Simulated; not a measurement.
Structure relaxation of CaPb3

Level of theory: DFT PBE, scalar-relativistic, plane waves, PAW.

The start is a database structure of CaPb3, space group Pm-3m (No. 221).

Input of the last, converged step (default PAW datasets):

```yaml
crystal:
  lattice:
    - [4.891, 0.0, 0.0]
    - [0.0, 4.891, 0.0]
    - [0.0, 0.0, 4.891]
  atoms:
    - { symbol: Ca, position: [0.0, 0.0, 0.0] }
    - { symbol: Pb, position: [0.0, 0.5, 0.5] }
    - { symbol: Pb, position: [0.5, 0.0, 0.5] }
    - { symbol: Pb, position: [0.5, 0.5, 0.0] }
basis:
  ecutwfc: 420
kpoints:
  mp_grid: { grid: [10, 10, 10] }
hamiltonian:
  xc: pbe
scf:
  occupations: { method: gaussian, width: 0.1 }
output:
  forces: true
  stress: true
  eigenvalues: true
relax:
  adjacent_minimum: "off"
  f_tol: 0.01
  max_steps: 80
  cell: { stress_tol: 0.05 }
```

Launched as:

```bash
dft run input.yaml --threads 1 --pin off --max-ram 2560MiB --backend cpu --events-out ev --progress --plain --runs-dir out
```

It took 53 s on 1 thread of Arm Neoverse V1, with other jobs on the host, peak memory 0.48 GiB.

End of the output:

```
SCF converged after 6 iterations
Free energy (F): -37537.417068 eV
Harris-Foulkes:  -37537.417068 eV  (|F-HF|=1.46e-11)
Internal energy: -37537.407163 eV  (E = F + TS)
E sigma→0 (E₀):  -37537.412116 eV
Entropy (-TS):   -0.009905 eV (-2.476 meV/atom)
Fermi energy:    9.983610 eV
--- Per-component energies (eV) ---
  E_band       = -270.980566
  E_kinetic    = 1146.223992
  E_local      = -3878.827586  (includes V_loc(G=0)·N_el)
  E_nonlocal   = 1112.049467
  E_hartree    = 1495.820390
  E_xc         = -798.846724
  E_vxc        = -568.038749  (∫ρ·V_xc dr)
  E_paw        = -32078.069260  (= ΣΔE_a)
  E_vpaw       = -1074.028578  (= ΣTr[D̂ρ^β])
  E_aug_tail   = 0.000132  (compensation charges beyond the density's cutoff)
  E_ewald      = -4535.757575
  E_smearing   = -0.009905  (= −TS)
  E_closure    =  0.000000  (closes the sum)
  Σ components = -37537.417068   (vs F -37537.417068, Δ=0.00e0)
--- Forces (eV/Å), atoms counted from 1 ---
  atom   1  Ca     0.00000000     0.00000000     0.00000000
  atom   2  Pb     0.00000000     0.00000000     0.00000000
  atom   3  Pb     0.00000000     0.00000000     0.00000000
  atom   4  Pb     0.00000000     0.00000000     0.00000000
  max |Σ_I F_I| component: 1.02e-29 eV/Å
--- Stress (GPa, compression-positive) ---
       -0.010330       0.000000       0.000000
        0.000000      -0.010330       0.000000
        0.000000       0.000000      -0.010330
  P = ⅓ Tr σ = -0.0103 GPa (-0.103 kbar)
--- Relaxed structure (3 steps of the walk, 3 accepted, 1 SCFs on fresh bases) ---
  F+E_penalty+E_count = -37537.41706787 eV   max|allowed force component| = 2.690e-29 eV/Å   (the final SCF, on the basis selected at the relaxed cell)
  cell:  # Å, volume = 122.2249 Å³
    - [4.962721, 0.000000, 0.000000]
    - [0.000000, 4.962721, 0.0]
    - [0.000000, 0.0, 4.962721]
  atoms:
    - { symbol: Ca, position: [0.000000, 0.000000, 0.000000] }
    - { symbol: Pb, position: [0.000000, 0.5, 0.5] }
    - { symbol: Pb, position: [0.5, 0.000000, 0.5] }
    - { symbol: Pb, position: [0.5, 0.5, 0.000000] }
```

Absolute energies hang on the potentials; compare differences alone.

The result has space group Pm-3m (No. 221). Ca has 12 Pb at 3.51 Å; Pb has 4 Ca at 3.51 Å and 8 Pb at 3.51 Å.

Against the elements it lies at -0.33 eV/atom. Energies over the elements count from the elements' standard structures at the same level, with no empirical corrections.

The k mesh leaves about 4 meV/atom of noise in metals. Spin–orbit coupling is left out.

Symmetry constrained the relaxation, so the result can be a saddle point.